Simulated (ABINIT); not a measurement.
A run of ABINIT 10.8.3 (patched build) is set up as follows.

Contents of run.abi:

```
# Pseudopotentials
pp_dirpath "./"
pseudos "Os.upf, Ti.upf"

# Structure
acell 3.08 3.08 3.08 Angstrom
rprim
     1.0000000000     0.0000000000     0.0000000000
     0.0000000000     1.0000000000     0.0000000000
     0.0000000000     0.0000000000     1.0000000000
ntypat 2
znucl 76 22
natom 2
typat 1 2
xred
     0.0000000000     0.0000000000     0.0000000000
     0.5000000000     0.5000000000     0.5000000000

# Plane-wave basis
ecut 35.0

# k points
kptopt 1
ngkpt 7 7 7
nshiftk 1
shiftk 0.0 0.0 0.0

# Exchange and correlation
ixc 7

# Bands and occupations
nband 18
occopt 3
tsmear 0.00183747

# SCF cycle
nstep 100
tolvrs 1.0e-10

# Output
iomode 3
prtwf 0
prtden 0
prteig 0
prtebands 0
enunit 1
```

Potentials or basis: PseudoDojo NC SR LDA v0.4.1 standard.

The run is started by

```console
$ abinit run.abi > log 2>&1
```

Question: Estimate the band gap on the k mesh.

Answer: None (metal or under the smearing width).

 The run has no spin-orbit coupling, so splittings on Os are missing.

Time and hardware: the LDA single point behind this (2 atoms in its input) took 32 s of wall time on one thread of Arm Neoverse V1. The host was shared with other jobs, which can slow a run.
